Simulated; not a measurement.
WS2, 9 atoms in the cell. The cell holds a slab with vacuum, 9 atoms: a = 3.183 Å, b = 3.183 Å, c = 28.532 Å, α = 90.00°, β = 90.00°, γ = 120.00°. 

```yaml
Program: an electronic-structure code
Task: relaxation of cell and atoms
Functional: LDA
Potentials_or_basis: built-in PAW
Cutoff: "420 eV (not typed: the program's choice for these potentials)"
k_mesh: 7 × 7 × 1
Occupations: fermi-dirac, width 0.05 eV
Spin: no spin polarisation
Target_pressure: 10 GPa
Target_pressure_GPa: 10
```

Potentials or basis: built-in PAW.

The run is started by

```console
$ dft run input.yaml --threads 4 --pin off --max-ram 11264MiB --backend cpu --events-out ev --progress --plain --runs-dir out
```

Hardware: 4 threads of Intel(R) Xeon(R) 6975P-C (Granite Rapids) (shared host).

How long does it take, and how much memory?

Run time: 46 s on 4 threads of Intel(R) Xeon(R) 6975P-C (Granite Rapids), with other jobs on the host, peak memory 0.65 GiB. Counts: scf iterations 214, plane waves 2735, k points 8, bands 48, ion steps 25.
